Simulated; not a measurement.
Runs of the program on YRh. Symmetry: Pm-3m, No. 221, cubic system. Conventional cell: a = 3.407 Å, b = 3.407 Å, c = 3.407 Å, α = 90.00°, β = 90.00°, γ = 90.00°. Around Rh (site symmetry m-3m) lie 8 Y at 2.95 Å. Y (site symmetry m-3m) is surrounded by 8 Rh at 2.95 Å.

| level | pressure (GPa) | relaxed volume (Å³/atom) |
| --- | --- | --- |
| PBEsol | 0.0 | (b) |
| RPBE | 0.0 | 20.81 |
| BLYP | 0.0 | 21.17 |
| PBE | 0.0 | 20.27 |
| LDA | 0.0 | (a) |

Alike in all rows: task relaxation of cell and atoms; potentials or basis all-electron LAPW, scalar-relativistic; no spin polarisation; cell relaxed; k mesh 8 × 8 × 8; smearing fermi-dirac 0.05 eV; basis error allowed 0.001 eV/atom.

**Question.** Estimate the missing entries.

**Answer.** (a) 18.84; (b) 19.39.

Cost: 5 timed runs behind this (inputs of 2 atoms) needed 44 to 52 s of wall time each (median 46 s), on one thread of Arm Neoverse V1. The hosts were shared, so the times are rough. The program was a development build.
